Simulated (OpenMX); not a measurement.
# Nb (Im-3m) in OpenMX: equation of state

How stiff is Nb in PBE, and what volume does it want? The cell is scaled to several volumes.

Everything below comes from runs of OpenMX 3.8.5. Logs are shortened: lines on timing, memory, paths and dates and some standing lists are left out, and cuts for length are marked.

**Measured values to compare with.**

From “Pressure effects on the electronic structure and superconductivity of (TaNb)0.67(HfZrTi)0.33 high entropy alloy”, 2019, arxiv:1910.08312, for a bulk crystal of Nb: bulk modulus 169 GPa.

The results are compared with them further down.

**1. Starting point**

It takes space group Im-3m (No. 229, cubic). The conventional cell has a = 3.328 Å, b = 3.328 Å, c = 3.328 Å, α = 90.00°, β = 90.00°, γ = 90.00°. Nb (site symmetry m-3m) is surrounded by 8 Nb at 2.88 Å.

**2. Single point, PBE, 18.06 Å³/atom (volume scaled by 0.98)**

The input, Nb.dat:

```
System.CurrrentDirectory             ./
System.Name                          Nb
DATA.PATH                            ./DFT_DATA13
level.of.stdout                      1
level.of.fileout                     0
Species.Number                       1
<Definition.of.Atomic.Species
  Nb  Nb7.0-s3p2d2           Nb_PBE13
Definition.of.Atomic.Species>

Atoms.Number                         1
Atoms.SpeciesAndCoordinates.Unit     FRAC
<Atoms.SpeciesAndCoordinates
    1  Nb    0.0000000000    0.0000000000    0.0000000000   6.500  6.500
Atoms.SpeciesAndCoordinates>

Atoms.UnitVectors.Unit               Ang
<Atoms.UnitVectors
    -1.6527822138    1.6527822138    1.6527822138
     1.6527822138   -1.6527822138    1.6527822138
     1.6527822138    1.6527822138   -1.6527822138
Atoms.UnitVectors>

scf.XcType                           GGA-PBE
scf.SpinPolarization                 off
scf.ElectronicTemperature            580.226
scf.maxIter                          100
scf.EigenvalueSolver                 band
scf.Kgrid                            11 11 11
scf.Mixing.Type                      rmm-diisk
scf.Init.Mixing.Weight               0.05
scf.Min.Mixing.Weight                0.001
scf.Max.Mixing.Weight                0.3
scf.Mixing.History                   25
scf.Mixing.StartPulay                8
scf.criterion                        1.0e-8
MD.Type                              nomd
scf.Ngrid                            27 27 27
scf.energycutoff                     350.0
```

Potentials or basis: OpenMX 2013 PBE set, Nb7.0-s3p2d2, fixed grid of 27 × 27 × 27 points.

Started as:

```bash
openmx Nb.dat -nt 1 > Nb.std
```

Nb.out:

```text
Required cutoff energy (Ryd) for 3D-grids = 368.7808
      Used cutoff energy (Ryd) for 3D-grids = 368.7808, 368.7808, 368.7808
  Num. of grids of a-, b-, and c-axes = 27, 27, 27

  Num.Grid1.    27
  Num.Grid2.    27
  Num.Grid3.    27

  Cell_Volume =    121.871846273674 (Bohr^3)
  GridVol     =      0.006191731254 (Bohr^3)
  Cell vectors (bohr) of the grid cell (gtv)
    gtv_a = -0.115677981588,  0.115677981588,  0.115677981588
    gtv_b =  0.115677981588, -0.115677981588,  0.115677981588
    gtv_c =  0.115677981588,  0.115677981588, -0.115677981588
    |gtv_a| =  0.200360141428
    |gtv_b| =  0.200360141428
    |gtv_c| =  0.200360141428

***********************************************************

***********************************************************
                  SCF history at MD= 1
***********************************************************

   SCF=   1  NormRD=  1.000000000000  Uele= -14.109342610200
   SCF=   2  NormRD=  0.293567917434  Uele= -14.126966893126
   SCF=   3  NormRD=  0.272252812149  Uele= -14.143707222170
   SCF=   4  NormRD=  0.166524963744  Uele= -14.227826207627
   SCF=   5  NormRD=  0.106468592888  Uele= -14.273020618601
   SCF=   6  NormRD=  0.070758594884  Uele= -14.297209897554
   SCF=   7  NormRD=  0.048345069816  Uele= -14.310140932221
   SCF=   8  NormRD=  0.033595851498  Uele= -14.317059004151
   SCF=   9  NormRD=  0.001670954814  Uele= -14.325190405498
   SCF=  10  NormRD=  0.000066720996  Uele= -14.325191723166
   SCF=  11  NormRD=  0.000000907766  Uele= -14.325192477816
   SCF=  12  NormRD=  0.000000347266  Uele= -14.325192055507
   SCF=  13  NormRD=  0.000000015905  Uele= -14.325192050349

***********************************************************
        Total energy (Hartree) at MD = 1
***********************************************************

  Uele.        -14.325192050349

  Ukin.         18.012093994370
  UH0.        -958.865773818657
  UH1.           0.002329780094
  Una.         -30.282482817509
  Unl.           7.550389522873
  Uxc0.         -4.422629489158
  Uxc1.         -4.422629489158
  Ucore.       913.897474748798
  Uhub.          0.000000000000
  Ucs.           0.000000000000
  Uzs.           0.000000000000
  Uzo.           0.000000000000
  Uef.           0.000000000000
  UvdW           0.000000000000
  Utot.        -58.531227568346

  Note:
[... 19 lines left out ...]
  (see also PRB 72, 045121(2005) for the energy contributions)

  Chemical potential (Hartree)      -0.258845877008

***********************************************************
           Eigenvalues (Hartree) of SCF KS-eq.
***********************************************************

   Chemical Potential (Hatree) =  -0.25884587700824
   Number of States            =  12.99999999999994
   Eigenvalues
              Up-spin           Down-spin

   kloop=0
   k1=  -0.45454 k2=  -0.45455 k3=  -0.45454

    1   -2.23830095547001  -2.23830095547001
    2   -1.38195601681776  -1.38195601681776
    3   -1.38195590813383  -1.38195590813383
    4   -1.37643557601204  -1.37643557601204
    5   -0.38276193915125  -0.38276193915125
    6   -0.38276180594786  -0.38276180594786
    7   -0.13327945006985  -0.13327945006985
    8   -0.07134908687431  -0.07134908687431
    9   -0.07134763457097  -0.07134763457097
   10    0.11974236890483   0.11974236890483
   11    0.11974445937957   0.11974445937957
   12    0.13978525198689   0.13978525198689
   13    0.57845350170725   0.57845350170725
   [... 6 higher levels ...]

   kloop=1
   k1=  -0.45454 k2=  -0.45455 k3=  -0.36363

    1   -2.23954076283128  -2.23954076283128
    2   -1.38602043668267  -1.38602043668267
    3   -1.37973174202390  -1.37973174202390
    4   -1.36990732627728  -1.36990732627728
    5   -0.36352304787979  -0.36352304787979
    6   -0.35402374447625  -0.35402374447625
    7   -0.20771091909338  -0.20771091909338
    8   -0.12708042356758  -0.12708042356758
    9   -0.06433494513983  -0.06433494513983
   10    0.09927697140062   0.09927697140062
   11    0.15483782321196   0.15483782321196
   12    0.20959344126527   0.20959344126527
   13    0.63908754260531   0.63908754260531
   [... 6 higher levels ...]

   [... 663 further k-points ...]

   kloop=665
   k1=   0.00000 k2=  -0.00000 k3=   0.00000

    1   -2.25337645316915  -2.25337645316915
    2   -1.34850599889407  -1.34850599889407
    3   -1.34850594038221  -1.34850594038221
    4   -1.34834554949652  -1.34834554949652
    5   -0.47518112811457  -0.47518112811457
    6   -0.24614045039029  -0.24614045039029
    7   -0.24555348398863  -0.24555348398863
    8   -0.24555342072444  -0.24555342072444
    9   -0.13787266339690  -0.13787266339690
   10   -0.13787266221425  -0.13787266221425
   11    1.51996650583234   1.51996650583234
   12    1.52027285684928   1.52027285684928
   13    1.52027293839287   1.52027293839287
   [... 6 higher levels ...]

***********************************************************
                   Mulliken populations
***********************************************************

  Total spin moment (muB)   0.000000000

                    Up spin      Down spin     Sum           Diff
      1   Nb      6.500000000  6.500000000  13.000000000   0.000000000

 Sum of MulP: up   =     6.50000 down          =     6.50000
              total=    13.00000 ideal(neutral)=    13.00000

  Decomposed Mulliken populations

    1   Nb          Up spin      Down spin     Sum           Diff
            multiple
  s           0    1.002377627  1.002377627   2.004755254   0.000000000
   sum over m      1.002377627  1.002377627   2.004755254   0.000000000
  s           1    0.300772742  0.300772742   0.601545485   0.000000000
   sum over m      0.300772742  0.300772742   0.601545485   0.000000000
  s           2    0.013343391  0.013343391   0.026686782   0.000000000
   sum over m      0.013343391  0.013343391   0.026686782   0.000000000
   sum over m+mul  1.316493760  1.316493760   2.632987521   0.000000000
  px          0    0.993208544  0.993208544   1.986417087   0.000000000
  py          0    0.993208543  0.993208543   1.986417085   0.000000000
  pz          0    0.993208512  0.993208512   1.986417025   0.000000000
   sum over m      2.979625599  2.979625599   5.959251197   0.000000000
  px          1    0.109086682  0.109086682   0.218173364   0.000000000
  py          1    0.109086658  0.109086658   0.218173316   0.000000000
  pz          1    0.109086624  0.109086624   0.218173248   0.000000000
   sum over m      0.327259964  0.327259964   0.654519927   0.000000000
   sum over m+mul  3.306885562  3.306885562   6.613771125   0.000000000
  d3z^2-r^2   0    0.340800037  0.340800037   0.681600074   0.000000000
  dx^2-y^2    0    0.340799965  0.340799965   0.681599931   0.000000000
  dxy         0    0.408956960  0.408956960   0.817913921   0.000000000
  dxz         0    0.408956793  0.408956793   0.817913586   0.000000000
  dyz         0    0.408956962  0.408956962   0.817913923   0.000000000
   sum over m      1.908470717  1.908470717   3.816941434   0.000000000
  d3z^2-r^2   1   -0.010553535 -0.010553535  -0.021107070   0.000000000
  dx^2-y^2    1   -0.010553612 -0.010553612  -0.021107225   0.000000000
  dxy         1   -0.003580956 -0.003580956  -0.007161911   0.000000000
  dxz         1   -0.003580972 -0.003580972  -0.007161943   0.000000000
  dyz         1   -0.003580966 -0.003580966  -0.007161931   0.000000000
   sum over m     -0.031850040 -0.031850040  -0.063700080   0.000000000
   sum over m+mul  1.876620677  1.876620677   3.753241354   0.000000000

***********************************************************
       xyz-coordinates (Ang) and forces (Hartree/Bohr)
***********************************************************

<coordinates.forces
  1
    1    Nb     0.00000   0.00000   0.00000   0.000000000000 -0.000000000000 -0.000000000000
coordinates.forces>

***********************************************************
       Fractional coordinates of the final structure
***********************************************************

     1     Nb     0.00000000000000   0.00000000000000   0.00000000000000
```

It took 64 s on 1 thread of Arm Neoverse N1, shared host; peak memory 0.4 GiB.

Results:

```
Free energy            : -1592.7306 eV
Band gap on the k mesh : none (metal or under the smearing width)
```

Caveat: the basis of atomic orbitals isn't converged, which shifts pressures, moduli and gaps.

**3. Single point, PBE, 18.80 Å³/atom (volume scaled by 1.02)**

Nb.dat, as its differences from that of step 2:

```diff
@@ -18,5 +18,5 @@
 <Atoms.UnitVectors
-    -1.6527822138    1.6527822138    1.6527822138
-     1.6527822138   -1.6527822138    1.6527822138
-     1.6527822138    1.6527822138   -1.6527822138
+    -1.6749698576    1.6749698576    1.6749698576
+     1.6749698576   -1.6749698576    1.6749698576
+     1.6749698576    1.6749698576   -1.6749698576
 Atoms.UnitVectors>
```

Potentials or basis: OpenMX 2013 PBE set, Nb7.0-s3p2d2, fixed grid of 27 × 27 × 27 points.

Started as:

```bash
openmx Nb.dat -nt 1 > Nb.std
```

Wall time 56 s (1 thread of Arm Neoverse N1, shared host); peak memory 0.37 GiB.

The run converged. Its results:

```
Free energy            : -1592.7319 eV
Band gap on the k mesh : none (metal or under the smearing width)
```

Caveat: the basis of atomic orbitals isn't converged, which shifts pressures, moduli and gaps.

**4. Single point, PBE, 17.69 Å³/atom (volume scaled by 0.96)**

Nb.dat, as its differences from that of step 3:

```diff
@@ -18,5 +18,5 @@
 <Atoms.UnitVectors
-    -1.6749698576    1.6749698576    1.6749698576
-     1.6749698576   -1.6749698576    1.6749698576
-     1.6749698576    1.6749698576   -1.6749698576
+    -1.6414614324    1.6414614324    1.6414614324
+     1.6414614324   -1.6414614324    1.6414614324
+     1.6414614324    1.6414614324   -1.6414614324
 Atoms.UnitVectors>
```

Started as:

```bash
openmx Nb.dat -nt 1 > Nb.std
```

Run time: 70 s. Hardware: 1 thread of Arm Neoverse N1, shared host; peak memory 0.41 GiB.

It converged, with:

| Item | Value |
| --- | --- |
| Free energy | -1592.7164 eV |
| Band gap on the k mesh | none (metal or under the smearing width) |

Caveat: the basis of atomic orbitals isn't converged, which shifts pressures, moduli and gaps.

**5. Single point, PBE, 19.17 Å³/atom (volume scaled by 1.04)**

Nb.dat, as its differences from that of step 4:

```diff
@@ -18,5 +18,5 @@
 <Atoms.UnitVectors
-    -1.6414614324    1.6414614324    1.6414614324
-     1.6414614324   -1.6414614324    1.6414614324
-     1.6414614324    1.6414614324   -1.6414614324
+    -1.6858465900    1.6858465900    1.6858465900
+     1.6858465900   -1.6858465900    1.6858465900
+     1.6858465900    1.6858465900   -1.6858465900
 Atoms.UnitVectors>
```

Started as:

```bash
openmx Nb.dat -nt 1 > Nb.std
```

Wall time 54 s (1 thread of Arm Neoverse N1, shared host); peak memory 0.37 GiB.

The run converged. Its results:

- Free energy: -1592.7207 eV
- Band gap on the k mesh: none (metal or under the smearing width)

Caveat: the basis of atomic orbitals isn't converged, which shifts pressures, moduli and gaps.

**6. Single point, PBE, 17.32 Å³/atom (volume scaled by 0.94)**

Nb.dat, as its differences from that of step 5:

```diff
@@ -18,5 +18,5 @@
 <Atoms.UnitVectors
-    -1.6858465900    1.6858465900    1.6858465900
-     1.6858465900   -1.6858465900    1.6858465900
-     1.6858465900    1.6858465900   -1.6858465900
+    -1.6299823056    1.6299823056    1.6299823056
+     1.6299823056   -1.6299823056    1.6299823056
+     1.6299823056    1.6299823056   -1.6299823056
 Atoms.UnitVectors>
```

Potentials or basis: OpenMX 2013 PBE set, Nb7.0-s3p2d2, fixed grid of 27 × 27 × 27 points.

Started as:

```bash
openmx Nb.dat -nt 1 > Nb.std
```

Run time: 69 s. Hardware: 1 thread of Arm Neoverse N1, shared host; peak memory 0.41 GiB.

It converged, with:

- Free energy: -1592.6920 eV
- Band gap on the k mesh: none (metal or under the smearing width)

Caveat: the basis of atomic orbitals isn't converged, which shifts pressures, moduli and gaps.

**7. Single point, PBE, 19.53 Å³/atom (volume scaled by 1.06)**

Nb.dat, as its differences from that of step 6:

```diff
@@ -18,5 +18,5 @@
 <Atoms.UnitVectors
-    -1.6299823056    1.6299823056    1.6299823056
-     1.6299823056   -1.6299823056    1.6299823056
-     1.6299823056    1.6299823056   -1.6299823056
+    -1.6965847559    1.6965847559    1.6965847559
+     1.6965847559   -1.6965847559    1.6965847559
+     1.6965847559    1.6965847559   -1.6965847559
 Atoms.UnitVectors>
```

Started as:

```bash
openmx Nb.dat -nt 1 > Nb.std
```

Wall time 53 s (1 thread of Arm Neoverse N1, shared host); peak memory 0.37 GiB.

It converged, with:

```
Free energy            : -1592.7026 eV
Band gap on the k mesh : none (metal or under the smearing width)
```

Caveat: the basis of atomic orbitals isn't converged, which shifts pressures, moduli and gaps.

**8. Equation of state, PBE**

Potentials or basis: OpenMX 2013 PBE set, Nb7.0-s3p2d2, fixed grid of 27 × 27 × 27 points.

No new run: the results of the series are fitted here.

What came out:

```yaml
Equilibrium_volume: 18.45 Å³/atom
Bulk_modulus: 182 GPa
Pressure_derivative_of_the_bulk_modulus: 3.8
```

Energy against volume, from the lowest point:
```csv
volume (Å³/atom),energy (meV/atom)
17.322,43.53
17.691,19.18
18.060,4.94
18.428,0.00
18.797,3.65
19.165,14.83
19.534,32.97
```

Caveat: volumes in these bases differ from converged ones by about 1 %, for some elements by several; the basis of atomic orbitals isn't converged, which shifts pressures, moduli and gaps.

**9. Against experiment**

Step 8. Against the measured bulk modulus of Nb, 169 GPa (quoted in “Pressure effects on the electronic structure and superconductivity of (TaNb)0.67(HfZrTi)0.33 high entropy alloy”, 2019, arxiv:1910.08312), the calculated 182 GPa is off by +7.9 %. The fit is for a static lattice scaled at fixed shape and fixed fractional positions.
